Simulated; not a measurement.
How much do the gradients of SrAl₂S₄ depend on the method?

Cell: a computed structure from the Materials Project (it need not be an observed phase), taken as it stands.

Space group Cccm (No. 66); a = 5.9309, b = 10.5462, c = 10.5869 Å.

| site | Wyckoff | site symmetry | x | y | z |
| --- | --- | --- | --- | --- | --- |
| Sr | 4b | 222 | 0.5000 | 0.0000 | 0.7500 |
| Al | 8l | ..m | 0.5011 | 0.7394 | 0.5000 |
| S7 | 8l | ..m | 0.2659 | 0.9108 | 0.5000 |
| S11 | 8k | ..2 | 0.2500 | 0.7500 | 0.8389 |

One atom of each set is listed; the run and its k-mesh use a cell of 14 atoms with edges of 6.05, 6.05, 10.59 Å.

First run. Method: Kohn–Sham DFT, PBE, plane waves and PAW, scalar-relativistic, 420 eV cutoff, Γ-centred 6×6×3 k-points, Fermi–Dirac smearing 0.02 eV.

| site | V_zz (10²¹ V/m²) | η |
| --- | --- | --- |
| Sr | 3.72 | 0.32 |
| Al | -1.30 | 0.26 |
| S7 | -4.64 | 0.82 |
| S11 | -4.65 | 0.74 |

Second run. The same atoms and settings, except that the functional is r2SCAN and the cutoff is 500 eV.

Q: Given the first result, estimate the second.

A: 

```json
{"site": "Sr", "V_zz": "3.61", "η": "0.34", "change of V_zz": "-0.11"}
{"site": "Al", "V_zz": "-1.30", "η": "0.27", "change of V_zz": "0.00"}
{"site": "S7", "V_zz": "-4.45", "η": "0.82", "change of V_zz": "+0.19"}
{"site": "S11", "V_zz": "-4.44", "η": "0.75", "change of V_zz": "+0.21"}
```

The largest change of V_zz is on S11, from -4.65 to -4.44. In per cent, |V_zz| changes by -3 on Sr, 0 on Al, -4 on S (all sites that start above 0.5).

Without spin–orbit coupling (the program notes it for Sr) the gradients can shift by some per cent, and by up to a factor of two, as the program warns.
For the first run: The largest force is 0.3 eV/Å, so the atoms aren't at the calculated equilibrium and relaxing them would move these values.
For the second run: With these PAW files V_zz is typically within 2 to 3 % of all-electron values, but misses above 10 % occur on Al.

Of two timed runs behind this (inputs of 14 atoms), the shorter took 39 s of wall time and the longer 84 s, on one thread of Arm Neoverse V1. Launch command: `dft run input.yaml --threads 1 --pin off --max-ram 2560MiB --backend cpu --events-out ev --progress --plain --runs-dir out`. The hosts were shared, so the times are rough. The program was a development build.
